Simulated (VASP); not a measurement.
Wanted: the native input for a VASP 6.6.1 run.

```
Task                   : band structure
Functional             : PW91
Potentials or basis    : VASP PAW PBE potentials, release 64 (Rb_sv, Cl)
Cutoff                 : 520 eV
k mesh                 : 7 × 7 × 7
Occupations            : fermi-dirac, width 0.05 eV
Spin                   : no spin polarisation
Further INCAR settings : ALGO = Fast; EDIFF = 1e-06; NBANDS = 15
```

Crystal: RbCl.

```
CELL_PARAMETERS angstrom
3.93597 0.00000 0.00000
0.00000 3.93597 0.00000
0.00000 0.00000 3.93597
ATOMIC_POSITIONS crystal
Rb 0.00000 0.00000 0.00000
Cl 0.50000 0.50000 0.50000
```

Measurements of this composition are mostly on another form, of space group No. 225.

These files were run (other wordings do the same):

POSCAR

```
RbCl
1.0
    3.9359705100      0.0000000000      0.0000000000
    0.0000000000      3.9359705100      0.0000000000
    0.0000000000      0.0000000000      3.9359705100
Rb Cl
1 1
Direct
    0.0000000000      0.0000000000      0.0000000000
    0.5000000000      0.5000000000      0.5000000000
```

INCAR.step1

```
SYSTEM = RbCl
  PREC = Accurate
  ENCUT = 520
  EDIFF = 1E-6
  ISMEAR = -1
  SIGMA = 0.05
  LREAL = .False.
  LASPH = .True.
  NELM = 60
  ALGO = Fast
  ISIF = 2
  LWAVE = .False.
  LCHARG = .True.
  GGA = 91
  NBANDS = 15
```

KPOINTS.step1

```
Automatic mesh
0
Gamma
  7 7 7
  0 0 0
```

INCAR.step2

```
SYSTEM = RbCl
  PREC = Accurate
  ENCUT = 520
  EDIFF = 1E-6
  ISMEAR = 0
  SIGMA = 0.05
  LREAL = .False.
  LASPH = .True.
  NELM = 60
  ALGO = Fast
  ISIF = 2
  LWAVE = .False.
  LCHARG = .False.
  GGA = 91
  NBANDS = 15
  ICHARG = 11
```

KPOINTS.step2

```
path GXMGRX,MR
20
line-mode
reciprocal
 0.0000000000  0.0000000000  0.0000000000  G
 0.0000000000  0.5000000000  0.0000000000  X

 0.0000000000  0.5000000000  0.0000000000  X
 0.5000000000  0.5000000000  0.0000000000  M

 0.5000000000  0.5000000000  0.0000000000  M
 0.0000000000  0.0000000000  0.0000000000  G

 0.0000000000  0.0000000000  0.0000000000  G
 0.5000000000  0.5000000000  0.5000000000  R

 0.5000000000  0.5000000000  0.5000000000  R
 0.0000000000  0.5000000000  0.0000000000  X

 0.5000000000  0.5000000000  0.0000000000  M
 0.5000000000  0.5000000000  0.5000000000  R
```

Potentials or basis: VASP PAW PBE potentials, release 64 (Rb_sv, Cl).

Launch:

```sh
$ cat potpaw_PBE.64/Rb_sv/POTCAR potpaw_PBE.64/Cl/POTCAR > POTCAR
$ cp INCAR.step1 INCAR
$ cp KPOINTS.step1 KPOINTS
$ mpirun -np 1 vasp_std > vasp.out
$ cp INCAR.step2 INCAR
$ cp KPOINTS.step2 KPOINTS
$ mpirun -np 1 vasp_std > vasp.out
```

Results of the run:

The band gap on the k mesh is 5.00 eV, indirect (least direct gap 5.07 eV) and the band gap along the path is 4.98 eV, indirect (least direct gap 5.07 eV).

Caveat: the log is that of the step along the path at fixed density, whose energy, stress, charges and moments have no meaning.

It took 38 s on 1 thread of Intel(R) Xeon(R) 6975P-C (Granite Rapids), on a shared host, peak memory 0.23 GiB.
